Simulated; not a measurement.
**ScCu: how the energy converges with the cutoff**

ScCu, P1, a = 3.293 Å, b = 3.239 Å, c = 3.243 Å, α, β, γ = 89.1°, 89.6°, 88.8°. The program: PBE, PAW, cutoff varied, Γ-centred 10×10×10 mesh on 2 atoms, Gaussian smearing 0.10 eV; no spin polarisation. Single points at one geometry with displaced atoms, the cutoff alone changed; ΔE is the energy at zero smearing over the run at 600 eV. The runs up to 350 eV lie under the cutoff recommended for these PAW datasets.

```tsv
cutoff (eV)	ΔE (meV/atom)
200	8985.36
250	1393.90
300	156.19
350	9.32
420	?
```

Assume ΔE falls exponentially with the cutoff, fit y = ln ΔE against x, the cutoff in eV, to the other rows, and predict the missing value.

y = 9.103, 7.240, 5.051, 2.232. Means x = 275.0, y = 5.9065; Σ(Δx)² = 12500, ΣΔxΔy = -570.0; the slope is their ratio. y = 18.45 − 0.04560 x, a factor of ten per 50 eV. At 420 eV this gives ΔE = 0.50 meV/atom. The run gave 1.55, a ratio of 0.32. Between neighbouring rows the decay runs from a factor of ten per 41 eV to one per 90 eV, so one exponential is only a rough guide. The fast fall gives way to a slow tail, so a fit to low cutoffs promises convergence too early.

Time and hardware: 6 of the runs behind this (PBE single point; inputs of 2 atoms) took 4.8 to 14 s of wall time each (median 6.3 s), on 2 threads (processor not recorded). The program was a development build.
